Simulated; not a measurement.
Crystal: NaFeO2.

```xyz
4
Lattice="1.5090 0.8712 5.3371 -1.5090 0.8712 5.3371 0.0000 -1.7424 5.3371" Properties=species:S:1:pos:R:3 pbc="T T T"
Fe    0.0000    0.0000    8.0056
Na    0.0000    0.0000    0.0000
O     0.0000    0.0000    3.7604
O     0.0000    0.0000   12.2508
```

The cell is a database's computed one.

| Item | Value |
| --- | --- |
| Program | unnamed code |
| Task | relaxation of cell and atoms |
| Functional | LDA |
| Potentials or basis | built-in PAW |
| Cutoff | 420 eV (not typed: the program's choice for these potentials) |
| k mesh | 7 × 7 × 7 |
| Occupations | fermi-dirac, width 0.05 eV |
| Spin | collinear spin, ferromagnetic start |
| Starting moments | [3.0, 0.0, 0.0, 0.0] μB |

At the start: volume 10.52 Å³/atom.

Problem. Where does the relaxation end?

Solution. It ends after 9 steps and the volume is 8.95 Å³/atom (-14.9 %); space group R-3m (No. 166, to 0.05 Å); moment 1.00 μB per cell.

Step by step:
```tsv
step	energy change (eV)	largest force (eV/Å)	volume (Å³)
1	0.0000	0.5031	42.10
2	-0.0794	0.4247	40.71
3	-0.6199	0.9029	37.57
4	-0.7064	0.1794	36.28
5	-0.7121	0.0132	35.95
6	-0.7121	0.0011	35.97
7	-0.6955	0.0056	35.97
8	-0.6968	0.0013	35.82
9	-0.6957	0.0016	35.82
```

Final structure:
```xyz
4
Lattice="1.4272 0.8240 5.0761 -1.4272 0.8240 5.0761 0.0000 -1.6480 5.0761" Properties=species:S:1:pos:R:3 pbc="T T T"
Fe    0.0000    0.0000    7.6142
Na    0.0000    0.0000    0.0000
O     0.0000    0.0000    3.5137
O     0.0000    0.0000   11.7148
```

Caveat: the plane-wave basis is chosen anew once the cell has moved, so the energies of steps on either side of that aren't comparable; the pressure holds a Pulay correction of +1.0 GPa for the finite cutoff; a cell with one magnetic atom can't hold antiferromagnetic order, which such compounds often take; the PAW data sets come from PBE, with cores solved anew for the run's functional, which leaves a small shift of forces and pressure.

The LDA cell relaxation behind this (4 atoms in its input) needed 39 s on 2 threads of Arm Neoverse V1, with a peak memory of 0.38 GiB. Launch command: `dft run input.yaml --threads 2 --pin off --max-ram 5632MiB --backend cpu --events-out ev --progress --plain --runs-dir out`. The host was shared with other jobs. The program was a development build.
